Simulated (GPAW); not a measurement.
Al2Pt:

```
Pt Al
1.0
     0.00000    2.95500    2.95500
     2.95500    0.00000    2.95500
     2.95500    2.95500    0.00000
Pt Al
1 2
Direct
  0.00000 0.00000 0.00000
  0.75000 0.75000 0.75000
  0.25000 0.25000 0.25000
```

| Property | Result |
| --- | --- |
| Program | GPAW 26.7.0 |
| Task | relaxation of cell and atoms |
| Functional | PBEsol |
| Dispersion | D3(BJ) |
| Potentials or basis | PAW data sets generated in the run's folder for this functional |
| Cutoff | 600 eV |
| Basis | pw |
| k mesh | 8 × 8 × 8 |
| Occupations | fermi-dirac, width 0.05 eV |
| Spin | no spin polarisation |

At the start: pressure -4.2 GPa; volume 17.20 Å³/atom.

**Question.** Where does the relaxation end?

**Answer.** Over 3 steps the energy falls by 7.1 meV/atom and the volume is 16.67 Å³/atom (-3.1 %); space group Fm-3m (No. 225, to 0.05 Å).

The path:
```
step  energy change (eV)  largest force (eV/Å)  pressure (GPa)  volume (Å³)
   1              0.0000                0.0000           -4.22        51.61
   2             -0.0079                0.0000           -3.38        51.27
   3             -0.0212                0.0000            0.14        50.00
```

Final structure:
```xyz
3
Lattice="0.0000 2.9240 2.9240 2.9240 0.0000 2.9240 2.9240 2.9240 0.0000" Properties=species:S:1:pos:R:3 pbc="T T T"
Pt    0.0000    0.0000    0.0000
Al    4.3860    4.3860    4.3860
Al    1.4620    1.4620    1.4620
```

Caveat: the real-space grid changes only in steps as the cell moves; pairwise dispersion overbinds metals, which lowers pressure and volume.

The PBEsol+D3(BJ) cell relaxation behind this (3 atoms in its input) took 57 s of wall time on one thread of Arm Neoverse V2. The host was shared with other jobs.
